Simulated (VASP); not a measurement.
## NiO2: single point with PBE+U

The system is NiO2.

```
Ni O
1.0
     4.87540    0.00000    0.00000
     0.00000    2.81410    0.00000
    -1.60732    0.00000    4.52531
Ni O
2 4
Direct
  0.00000 0.00000 0.00000
  0.50000 0.50000 0.00000
  0.73800 0.00000 0.23100
  0.23800 0.50000 0.23100
  0.26200 0.00000 0.76900
  0.76200 0.50000 0.76900
```

```json
{
 "Program": "VASP 6.6.1",
 "Task": "single point",
 "Functional": "PBE",
 "Potentials or basis": "VASP PAW PBE potentials, release 64 (Ni, O)",
 "Cutoff": "520 eV",
 "k mesh": "4 × 7 × 4",
 "Occupations": "gaussian, width 0.05 eV",
 "Spin": "collinear spin, antiferromagnetic start",
 "Starting moments": "[1.0, -1.0, 0.0, 0.0, 0.0, 0.0] μB",
 "Hubbard terms": "Ni d U = 6 eV",
 "Supercell matrix": "[1, 1, 0, -1, 1, 0, 0, 0, 1]",
 "Further INCAR settings": "ALGO = Normal; EDIFF = 1e-06"
}
```

```
Pressure                                              : -15.7 GPa
Largest force                                         : 2.002 eV/Å
Band gap on the k mesh                                : 0.97 eV
Net moment                                            : 0.00 μB per cell
Valence electrons inside the program's atomic spheres : Ni 9.40; O 4.86
```

Forces in eV/Å, atoms in the order of the input:
```
Ni   0.000  0.000  0.000
Ni   0.000  0.000  0.000
O    0.228  0.000 -1.989
O    0.228  0.000 -1.989
O   -0.228  0.000  1.989
O   -0.228  0.000  1.989
```

Stress tensor (GPa, compression positive):
```
-15.45   0.00   2.39
  0.00 -14.05   0.00
  2.39   0.00 -17.60
```

Levels at points of the mesh, in eV from the valence-band top:
Spin up:
| k point | band 19 | band 20 | band 21 | band 22 | band 23 | band 24 | band 25 | band 26 |
| --- | --- | --- | --- | --- | --- | --- | --- | --- |
| (0.00, 0.00, 0.00) | -1.20 | -0.40 | -0.33 | -0.01 | 1.93 | 2.08 | 2.21 | 2.23 |
| (0.50, 0.00, 0.00) | -0.78 | -0.78 | -0.50 | -0.50 | 1.56 | 1.56 | 2.12 | 2.12 |
| (0.00, 0.00, 0.50) | -1.48 | -1.11 | -0.51 | -0.41 | 1.46 | 2.07 | 2.12 | 2.28 |
| (0.50, 0.00, 0.50) | -0.82 | -0.82 | -0.39 | -0.39 | 0.97 | 0.97 | 2.15 | 2.15 |
Spin down:
| k point | band 20 | band 21 | band 22 | band 23 | band 24 | band 25 |
| --- | --- | --- | --- | --- | --- | --- |
| (0.00, 0.00, 0.00) | -0.40 | -0.33 | -0.01 | 1.93 | 2.08 | 2.21 |
| (0.50, 0.00, 0.00) | -0.78 | -0.50 | -0.50 | 1.56 | 1.56 | 2.12 |
| (0.00, 0.00, 0.50) | -1.11 | -0.51 | -0.41 | 1.46 | 2.07 | 2.12 |
| (0.50, 0.00, 0.50) | -0.82 | -0.39 | -0.39 | 0.97 | 0.97 | 2.15 |

Eigenvalues of the final occupation matrices:
```csv
site,spin,trace,eigenvalues
site 1 d,1,4.16,0.59 0.60 0.99 0.99 0.99
site 1 d,2,4.16,0.59 0.60 0.99 0.99 0.99
site 2 d,1,4.16,0.59 0.60 0.99 0.99 0.99
site 2 d,2,4.16,0.59 0.60 0.99 0.99 0.99
```

It took 2.5 min on 1 thread of Intel(R) Xeon(R) Platinum 8488C (Sapphire Rapids), on a shared host, peak memory 0.25 GiB.

Caveat: an odd mesh through Γ misses points on the zone boundary, where band edges often lie; forces of over 1 eV/Å show positions far from the minimum, so gaps and moduli don't describe the material at rest. The state reached can hang on the start; a lower one may exist.
